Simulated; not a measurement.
# Structure optimisation: lithium, bcc

Method: DFT, LDA (PW92), plane waves (420 eV) with PAW, scalar-relativistic. (PAW data from PBE, frozen cores regenerated.)

k-point mesh 13×13×13, Fermi-Dirac smearing 0.1 eV, no spin polarisation. Cell and atoms relax.

Starting structure:

```yaml
crystal:
  lattice:
    - [-1.75465, 1.75465, 1.75465]
    - [1.75465, -1.75465, 1.75465]
    - [1.75465, 1.75465, -1.75465]
  atoms:
    - { symbol: Li, position: [0.0, 0.0, 0.0] }
hamiltonian:
  xc: lda
  pseudopotentials:
    kind: paw
    paw:
      Li: "pseudopotentials/Li.paw"
basis:
  ecutwfc: 420
  fft_grid_basis: typed
kpoints:
  mp_grid: { grid: [13, 13, 13], shift: [0, 0, 0] }
magnetization:
  spin_polarized: false
scf:
  occupations: { method: fermi_dirac, width: 0.1 }
relax:
  max_steps: 60
  f_tol: 0.01
  cell: {}
```

**Question.** What cell does the relaxation end in?

**Answer.** Im-3m with a = 3.363 Å; 19.02 Å³ per atom against 21.61 at the start (-12.0 %).

**Question.** How much energy does the relaxation gain?

**Answer.** 13.9 meV per atom.

Path of the relaxation (the plane waves are chosen anew near the end, which can shift the energy a little):

```
step  E − E(final) (meV/atom)  V (Å³/atom)  P (GPa)  max force (eV/Å)
   0                    13.91       21.609    -1.56             0.000
   1                     4.85       20.486    -1.00             0.000
   2                     0.07       18.752     0.20             0.000
   3                    -0.07       19.022    -0.02             0.000
   4                     0.00       19.022    -0.02             0.000
```

Time and hardware: a run of the calculation behind this needed 0.89 s of wall time on 4 threads (processor not recorded). The program was a development build.
